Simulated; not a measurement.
Theory: DFT PBE, scalar-relativistic, plane waves, PAW. Cutoff 420 eV, Γ-centred meshes of about 0.25 Å⁻¹ or finer for metals and 0.3 Å⁻¹ for insulators (2π included), Gaussian smearing. No spin polarisation. Cell and atoms relax within the symmetry of the start, first on a coarse mesh.

One candidate of a structure search for SiP2 was a cell proposed by chemical analogy (P-3m1), with a guessed size:

```cif
data_structure
_symmetry_space_group_name_H-M 'P-3m1'
_symmetry_Int_Tables_number 164
_cell_length_a 3.4500
_cell_length_b 3.4500
_cell_length_c 11.8000
_cell_angle_alpha 90.000
_cell_angle_beta 90.000
_cell_angle_gamma 120.000
_cell_volume 121.63
loop_
_atom_site_label
_atom_site_type_symbol
_atom_site_symmetry_multiplicity
_atom_site_Wyckoff_symbol
_atom_site_fract_x
_atom_site_fract_y
_atom_site_fract_z
_atom_site_occupancy
Si1 Si 2 c 0.00000 0.00000 0.90000 1
P1 P 2 d 0.33333 0.66667 0.54500 1
P2 P 2 d 0.66667 0.33333 0.80800 1
```

Question: Where does the relaxation end?

Answer: It goes from P-3m1 at 20.3 Å³/atom to P-3m1 at 24.8 Å³/atom. Conventional cell: a = 3.463 Å, c = 14.339 Å. Around Si lie 3 P at 2.25 Å and 1 Si at 2.35 Å; P on its first site has 3 P at 2.33 Å; P on its second site is surrounded by 3 Si at 2.25 Å.

```cif
data_structure
_symmetry_space_group_name_H-M 'P-3m1'
_symmetry_Int_Tables_number 164
_cell_length_a 3.4630
_cell_length_b 3.4630
_cell_length_c 14.3388
_cell_angle_alpha 90.000
_cell_angle_beta 90.000
_cell_angle_gamma 120.000
_cell_volume 148.92
loop_
_atom_site_label
_atom_site_type_symbol
_atom_site_symmetry_multiplicity
_atom_site_Wyckoff_symbol
_atom_site_fract_x
_atom_site_fract_y
_atom_site_fract_z
_atom_site_occupancy
Si1 Si 2 c 0.00000 0.00000 0.91808 1
P1 P 2 d 0.33333 0.66667 0.54203 1
P2 P 2 d 0.66667 0.33333 0.84555 1
```

Question: Compare it with the best structure found for SiP2 at this level.

Answer: It lies 71 meV/atom above the lowest cell, into which a cell as deposited in COD also relaxes. That cell is of the pyrite type. Space group Pa-3 (No. 205), cubic, a = 5.744 Å. Si has 6 P at 2.41 Å; P has 1 P at 2.17 Å and 3 Si at 2.41 Å. Counting P atoms around Si (those within 1.25 times the shortest such distance or 1.15 times the sum of covalent radii), the guess's end has Si 3 and the lowest cell has Si 6. The guess's end holds Si–Si pairs (shortest 2.35 Å) and P–P nets (shortest 2.33 Å); the lowest cell holds P–P pairs (shortest 2.17 Å). The lowest cell has 15.8 Å³/atom and no gap on its mesh, against a gap of 1.16 eV for the guess's end.

No dispersion correction is applied, so the spacing and binding between layers, chains or molecules are poorly described (P-3m1), and this can change margins and order among such cells. Kohn–Sham gaps at this level usually fall short of measured ones. The guess's end is held by its symmetry and can be a saddle point. Forms with larger cells weren't tried and may lie lower. Some types were kept out of the candidates beforehand, so the set may lack a known form.

Run times: 4 of the runs behind this (PBE cell relaxation; inputs of 6 to 12 atoms) took 30 to 94 s of wall time each, on one thread of Intel Xeon at 2.5 GHz (Skylake/Cascade Lake). Launch command: `dft run input.yaml --threads 1 --pin off --max-ram 2560MiB --backend cpu --events-out ev --progress --plain --runs-dir out`. The hosts were shared with other jobs. The program was a development build.
